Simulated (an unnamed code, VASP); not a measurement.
CoO: VASP beside the unnamed code

INCAR

```
ALGO = Normal
EDIFF = 1E-6
ENCUT = 520
GGA = PE
ISIF = 2
ISMEAR = 0
LASPH = T
LCHARG = F
LREAL = F
LWAVE = F
NBANDS = 14
NELM = 80
PREC = Accurate
SIGMA = 0.05
```

KPOINTS

```
k-points
0
Gamma
  14 14 14
```

POSCAR

```
CoO
1.0
    0.0000000000      2.0778836380      2.0778836380
    2.0778836380      0.0000000000      2.0778836380
    2.0778836380      2.0778836380      0.0000000000
Co O
1 1
Direct
    0.0000000000      0.0000000000      0.0000000000
    0.5000000000      0.5000000000      0.5000000000
```

Input for the unnamed code:

```yaml
crystal:
  lattice:
    - [0.0, 2.077883638, 2.077883638]
    - [2.077883638, 0.0, 2.077883638]
    - [2.077883638, 2.077883638, 0.0]
  atoms:
    - { symbol: Co, position: [0.0, 0.0, 0.0] }
    - { symbol: O, position: [0.5, 0.5, 0.5] }
basis:
  ecutwfc: 420
  ecutrho_ratio: 4
kpoints:
  mp_grid: { grid: [14, 14, 14] }
hamiltonian:
  xc: pbe
scf:
  occupations: { method: gaussian, width: 0.05 }
output:
  forces: true
  stress: true
  eigenvalues: true
```

Alike in both runs: task single point; functional PBE; k mesh 14 × 14 × 14; occupations gaussian, width 0.05 eV; no spin polarisation.

|  | VASP | unnamed code |
| --- | --- | --- |
| version | VASP 6.6.1 | unnamed code |
| potentials or method | VASP PAW PBE potentials, release 64 (Co, O) | scalar-relativistic, plane waves, PAW |
| plane-wave cutoff (eV) | 520 | 420 |
| valence electrons in the cell | 15 | 23 |

|  | VASP | unnamed code | unnamed code less VASP |
| --- | --- | --- | --- |
| gap on the k mesh at the Fermi level (eV) | none | none | - |
| pressure (GPa) | -7.9 | -8.0 | -0.09 |

A gap of «none» marks a metal or a gap that the smearing closes. With one functional, cell and mesh, what is left measures potentials, basis and numerics. The two sets of potentials don't hold the same shells in valence.

Caveats: an odd number of electrons without spin polarisation forces a metal; a magnetic or distorted state may lie lower; the run has no spin polarisation; semilocal functionals often make such compounds metallic where correlation or magnetic order opens a gap, which also shifts bond lengths. Spin polarisation is off, so any magnetic state and its effect on volume and gap are missing.

Time and hardware:

- unnamed code: 3.2 s of wall time on 1 thread of an Intel Xeon Platinum 8259CL (Skylake/Cascade Lake), started by `dft run input.yaml --threads 1 --pin off --max-ram 2560MiB --backend cpu --events-out ev --progress --plain --runs-dir out`.

Each run was timed once on a shared host, so it is rough. A time includes anything else that the run computed. The unnamed code was a development build. These times show the scale of the cost.
